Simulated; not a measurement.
# NbN: energy and pressure over a range of volumes

An exercise on one series of results from a longer session: the logs are not shown, and one member is left open.

Computed with an electronic-structure code (DFT PBE, scalar-relativistic, unless a step's input says otherwise).

## The structure to begin with

The structure is hexagonal, space group P-6m2 (No. 187). The conventional cell has a = 2.940 Å, b = 2.940 Å, c = 2.790 Å, α = 90.00°, β = 90.00°, γ = 120.00°. Around Nb (site symmetry -6m2) lie 6 N at 2.20 Å. Around N (site symmetry -6m2) lie 6 Nb at 2.20 Å.

As a file:

```xyz
2
Lattice="2.9400 0.0000 0.0000 -1.4700 2.5461 0.0000 0.0000 0.0000 2.7900" Properties=species:S:1:pos:R:3 pbc="T T T"
Nb    0.0000    0.0000    1.3950
N     1.4700    0.8487    0.0000
```

The geometry is a database entry used as it stands. It may stem from high pressure or temperature, or be incomplete, so it serves as a test cell.

Atoms are numbered in the order of the input: Nb1, N2.

Set-up of the first run:

The input, input.yaml:

```yaml
crystal:
  lattice:
    - [2.8804917159, 0.0, 0.0]
    - [-1.440245858, 2.4945790014, 0.0]
    - [0.0, 0.0, 2.7335297399]
  atoms:
    - { symbol: Nb, position: [0.0, 0.0, 0.5] }
    - { symbol: "N", position: [0.6666666667, 0.3333333333, 0.0] }
kpoints:
  mp_grid: { grid: [16, 16, 15] }
scf:
  occupations: { method: fermi_dirac, width: 0.05 }
hamiltonian:
  xc: pbe
  pseudopotentials: { kind: all_electron, lapw: { basis_error: 0.00025 } }
output:
  forces: true
  stress: true
  eigenvalues: true
```

Among the steps run: Volume × 0.9405, LAPW; Volume × 0.9405, PAW; Volume × 0.9405, crystal datasets; Volume × 0.98, LAPW; Volume × 0.98, PAW; Volume × 1.02, LAPW; Volume × 1.02, PAW; Volume × 1.06, LAPW; Volume × 1.06, PAW; Volume × 1.06, crystal datasets.

One table of the session follows, with a row left open; its other results are not shown here.

It belongs to the step «Fits». 

| method | volume (Å³/atom) | pressure (GPa) |
| --- | --- | --- |
| LAPW | 9.821 | 43.95 |
| LAPW | 10.234 | 25.36 |
| LAPW | 10.442 | 17.27 |
| LAPW | 10.651 | 9.96 |
| LAPW | 11.069 | -2.62 |
| PAW | 9.821 | 43.91 |
| PAW | 10.234 | ? |
| PAW | 10.442 | 17.24 |
| PAW | 10.651 | 9.93 |
| PAW | 11.069 | -2.65 |
| crystal datasets | 9.821 | 43.96 |
| crystal datasets | 10.442 | 17.28 |
| crystal datasets | 11.069 | -2.62 |

**Question.** Estimate the row for PAW, 10.234.

The run gave: pressure (GPa): 25.32. In the column «pressure (GPa)» it lies between crystal datasets, 10.442 (17.28) and LAPW, 10.234 (25.36).

Limits of these values: Shape and positions are held, so a fully relaxed modulus can be lower. Warnings in the runs' records: gradients without spin orbit, crystal datasets made.

Time and hardware: 13 timed runs behind this (inputs of 2 atoms) needed 7.7 to 85 s of wall time each (median 45 s), on one thread (processor not recorded). The program was a development build.
